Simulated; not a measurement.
**Ga2Pt: strain energy, fitted**

Ga2Pt, Fm-3m, a = 5.919 Å. The structure is a COD entry; whether it is the stable form wasn't checked. The program: PBEsol, PAW, 420 eV, Γ-centred 8×8×6 mesh on 6 atoms, Gaussian smearing 0.10 eV; no spin polarisation. Series: shear of c along a, cell held, atoms relaxed; x is the strain in per cent (engineering shear). The axes a, b, c are those of the computed cell (4.186, 4.186, 5.919 Å), along [1 1 0], [-1 1 0], [0 0 1] of the cell named above. y is the free energy over the unstrained cell, V0 = 17.285 Å³/atom. Symmetry makes y even in x.

| x (%) | y (meV/atom) |
| --- | --- |
| 0.0 | 0.00 |
| 1.0 | 0.19 |
| 2.0 | 0.71 |
| 3.0 | ? |
| 4.0 | 2.65 |
| 6.0 | 6.00 |

Fit y = c2 x² + c4 x⁴ to the other rows, turn c2 into a modulus, and predict the missing energy.

Least squares on the rows shown. y = 0.1670 x² − 1.289×10⁻⁵ x⁴. In eV per unit strain² c2 is 1.670; this is the shear stiffness (E = ½ C V0 γ²): 2 × 1.670 × 160.2 / (17.285) = 31 GPa. With a term in x⁶ added, the coefficient of x² becomes 0.1845, 10 % more, which shows how far this figure hangs on the form. At x = 3.0 the fit asked for gives 1.50 meV/atom. The run gave 1.53 meV/atom, so the fit is 0.03 meV/atom too low, within twice the rms miss on the fitted rows (0.03 meV/atom).

Spin–orbit coupling is left out, which can shift energies with elements as heavy as these.

Wall time of the runs with 6 atoms in the input, where recorded: PBEsol single point, 18 s on one thread of Arm Neoverse V1; PBEsol relaxation (5 runs), 91 s to 1.8 min each on one thread of Arm Neoverse V2. This isn't a like-for-like benchmark. The hosts were shared with other jobs. The program was a development build.
